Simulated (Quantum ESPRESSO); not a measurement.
ZnS:

```
CELL_PARAMETERS angstrom
0.00000 2.70200 2.70200
2.70200 0.00000 2.70200
2.70200 2.70200 0.00000
ATOMIC_POSITIONS crystal
Zn 0.75000 0.75000 0.75000
S 0.00000 0.00000 0.00000
```

- Program: Quantum ESPRESSO 7.5
- Task: Wannier functions
- Functional: PBEsol
- Potentials or basis: PseudoDojo 0.4.1 SR PBEsol standard
- Cutoff: 1143 eV
- Density cutoff: 4572 eV
- k mesh: 5 × 5 × 5
- Occupations: fermi-dirac, width 0.05 eV
- Spin: no spin polarisation
- Mixing beta: 0.5
- Most SCF iterations: 120
- SCF threshold: 4e-10 Ry
- k mesh for the Wannier functions: 5 × 5 × 5

Start: SCDM on the occupied bands. The reference level is the Fermi level, or the middle of the gap.

Question: With SCDM on the occupied bands, how many functions result, how localised are they, and how well do they interpolate the bands?

Answer: 13 functions with spreads from 0.22 to 1.34 Å², 7.4 Å² in all; they miss the direct bands by 18 meV (root mean square).

Wannier functions:
```csv
function,nearest atom,distance (Å),spread (Å²),on-site energy from the reference level (eV)
1,1 Zn,0.27,0.22,-46.28
2,1 Zn,0.28,0.22,-46.45
3,1 Zn,0.26,0.24,-42.25
4,1 Zn,0.27,0.22,-47.59
5,1 Zn,0.28,0.22,-45.37
6,1 Zn,0.27,0.23,-44.40
7,1 Zn,0.28,0.22,-44.75
8,1 Zn,0.26,0.24,-40.70
9,1 Zn,0.26,0.24,-41.40
10,2 S,0.67,1.34,-6.20
11,2 S,0.67,1.34,-6.20
12,2 S,0.67,1.34,-6.20
13,2 S,0.67,1.34,-6.21
```

Parts of the spread (Å²): invariant 6.27, diagonal 0.004, off-diagonal 1.14, total 7.41. Against the direct bands the interpolation misses by 18 meV (root mean square) and 144 meV at most, for states up to 1 eV over the reference level.

Caveat: the Wannier minimisation didn't converge.

Time and hardware: the Quantum ESPRESSO run behind this (2 atoms in its input) took 2.2 min on one thread of Arm Neoverse V2. The host was shared with other jobs, which can slow a run.
